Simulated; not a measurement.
# Cs2NaYF6 (Fm-3m)

The calculation used an electronic-structure code, DFT PBE, scalar-relativistic, plane waves, PAW.

Plane waves to 420 eV, a k mesh through Γ of 4×4×4 on the computed 10-atom cell and Gaussian smearing (0.02 eV); no spin polarisation.

The structure is relaxed at this level of theory with its symmetry kept. Whether it is the stable form of this composition wasn't checked.

It takes space group Fm-3m (No. 225, cubic). The conventional cell has a = 9.200 Å, b = 9.200 Å, c = 9.200 Å, α = 90.00°, β = 90.00°, γ = 90.00°. Cs (site symmetry -43m) has 12 F at 3.25 Å as nearest neighbours. Around Na (site symmetry m-3m) lie 6 F at 2.41 Å. Y (site symmetry m-3m) has 6 F at 2.19 Å as nearest neighbours. Around F (site symmetry 4mm) lie 1 Y at 2.19 Å and 1 Na at 2.41 Å.

| Item | Value |
| --- | --- |
| Volume per atom | 19.47 Å³ |
| Formation energy from the elements' standard states (uncorrected) | -3.333 eV/atom |
| Kohn–Sham band gap | 6.89 eV |
| Löwdin character of the top 1 eV of the valence band | F 2p 95 % |
| Löwdin character of the lowest 1 eV of the conduction band | Cs 6s 57 %, F 2s 11 %, Na 3s 9 %, Y 5s 7 % |
| Bader charges (e) | Cs (2 in the cell) 0.90, Na (1 in the cell) 0.90, Y (1 in the cell) 2.30, F (6 in the cell) -0.83 |

Spin-orbit coupling is left out, which matters for the bands of heavy elements.

Cost: 1 run of about 3.5 core-minutes, on AMD EPYC (Zen 3) (shared hosts).